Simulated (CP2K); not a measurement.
**LiAg in CP2K: the effect of functional**

LiAg:

```
Ag Li
1.0
     3.16800    0.00000    0.00000
     0.00000    3.16800    0.00000
     0.00000    0.00000    3.16800
Ag Li
1 1
Direct
  0.50000 0.50000 0.50000
  0.00000 0.00000 0.00000
```

Alike in all runs:

- Program: CP2K 2026.2
- Task: single point
- Potentials or basis: POTENTIAL_UZH Ag GTH-PBE-q11, Li GTH-PBE-q3; TZVP-MOLOPT-PBE-GTH basis
- Density cutoff: 9184 eV
- k mesh: 8 × 8 × 8
- Occupations: fermi-dirac, width 0.05 eV
- Spin: no spin polarisation

```csv
functional,pressure (GPa)
LDA,-4.7
PBEsol,-2.4
vdW-DF-cx,?
AM05,-2.1
HLE16,-4.5
TPSS,-2.0
```

Problem. What does the run with functional vdW-DF-cx give?

Solution. Pressure -1.0 GPa.

Caveats: the potentials were made for another functional, which shifts forces and pressure; the basis of atomic orbitals isn't converged, which shifts pressures, moduli and gaps; the potentials were made for a functional far from this one (some runs).

Runs at the PBE level aren't shown here.

Wall time of the runs with 2 atoms in the input: PBEsol single point, 44 s; LDA single point, 45 s; AM05 single point, 45 s; HLE16 single point, 46 s; vdW-DF-cx single point, 51 s; TPSS single point, 97 s. They ran on one thread of Arm Neoverse V2. Each time covers all that its run computed. The hosts were shared with other jobs.
